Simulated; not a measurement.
**PbO (Litharge): the effect of functional**

PbO (Litharge):

```
Pb O
1.0
     3.90855    0.00000    0.00000
     0.00000    3.90855    0.00000
     0.00000    0.00000    4.90773
Pb O
2 2
Cartesian
  1.9543 0.0000 3.7299
  0.0000 1.9543 1.1779
  1.9543 1.9543 0.0000
  0.0000 0.0000 0.0000
```

The cell isn't the ideal one: volume scaled by 0.94.

Alike in all runs:

| Quantity | Value |
| --- | --- |
| Program | unnamed code |
| Task | single point |
| Potentials or basis | built-in PAW |
| k mesh | 7 × 7 × 6 |
| Occupations | fermi-dirac, width 0.05 eV |
| Spin | no spin polarisation |

| functional | cutoff | gap on the mesh (eV) | pressure (GPa) | largest force (eV/Å) |
| --- | --- | --- | --- | --- |
| LDA | 420 eV (not typed: the program's choice for these potentials) | 1.29 | 1.8 | 0.23 |
| r2SCAN | 500 eV (not typed: the program's choice for these potentials) | 1.60 | 5.8 | 0.48 |
| PBE | 420 eV (not typed: the program's choice for these potentials) | ? | ? | ? |

What does the run with functional PBE give?

gap on the mesh 1.30 eV; pressure 9.2 GPa; largest force 0.86 eV/Å.

Caveats: odd divisions of the mesh miss points on the zone boundary, where band edges often lie, so the gap on the mesh can be too wide; spin-orbit coupling is left out, which as a rule narrows the gap of such compounds by several tenths of an eV; the PAW data sets come from PBE, with cores solved anew for the run's functional, which leaves a small shift of forces and pressure (some runs).

A k mesh can miss the band edges.

Wall-clock times with 4 atoms in the input: PBE single point, 1.4 s; LDA single point, 1.4 s; r2SCAN single point, 3.5 s. They ran on 2 threads of Intel Xeon Platinum 8488C (Sapphire Rapids). Launch command: `dft run input.yaml --threads 2 --pin off --max-ram 5632MiB --backend cpu --events-out ev --progress --plain --runs-dir out`. This isn't a like-for-like benchmark. The hosts were shared, and the program was a development build.
